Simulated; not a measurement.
The system is CrB2.

```
CELL_PARAMETERS angstrom
2.97000 0.00000 0.00000
-1.48500 2.57210 0.00000
0.00000 0.00000 3.07000
ATOMIC_POSITIONS crystal
Cr 0.00000 0.00000 0.00000
B 0.66667 0.33333 0.50000
B 0.33333 0.66667 0.50000
```

* Program: an electronic-structure code
* Task: single point
* Functional: PBE
* Potentials or basis: built-in PAW
* Cutoff: 420 eV (not typed: the program's choice for these potentials)
* k mesh: 10 × 10 × 9
* Occupations: fermi-dirac, width 0.05 eV
* Spin: collinear spin, ferromagnetic start
* Starting moments: [3.0, 0.0, 0.0] μB

On this cell: pressure -4.4 GPa; largest force under 0.003 eV/Å; net moment 1.24 μB per cell; site moments Cr +1.18; B -0.01 μB; band gap on the k mesh none (metal or under the smearing width).

The same run follows on a disturbed copy (atoms moved at random, drawn with an rms of 0.05 Å):

```
CELL_PARAMETERS angstrom
2.97000 0.00000 0.00000
-1.48500 2.57210 0.00000
0.00000 0.00000 3.07000
ATOMIC_POSITIONS crystal
Cr 0.00986 0.02030 0.00282
B 0.66741 0.34116 0.48486
B 0.33311 0.65366 0.51382
```

What does the disturbed cell give?

The energy (extrapolated to zero smearing) moves by +22.2 meV/atom; pressure -3.7 GPa; largest force 1.311 eV/Å; net moment 1.20 μB per cell; site moments Cr +1.11; B -0.01 μB; band gap on the k mesh none (metal or under the smearing width).

Forces in eV/Å, atoms in the order of the input:
```
Cr   0.039 -0.544 -0.091
B    0.522 -0.567  0.500
B   -0.561  1.112 -0.409
```

Stress tensor (GPa, compression positive):
```
-0.81 -1.53  0.03
-1.53 -4.73 -0.07
 0.03 -0.07 -5.57
```

Caveats: a cell with one magnetic atom can't hold antiferromagnetic order, which such compounds often take.

Of two timed runs behind this (PBE single point; inputs of 3 atoms), the shorter took 12 s of wall time and the longer 1.8 min, on one thread of Intel Xeon at 2.3 GHz. Launch command: `dft run input.yaml --threads 1 --pin off --max-ram 3584MiB --backend cpu --events-out ev --progress --plain --runs-dir out`. The hosts were shared, and the program was a development build.
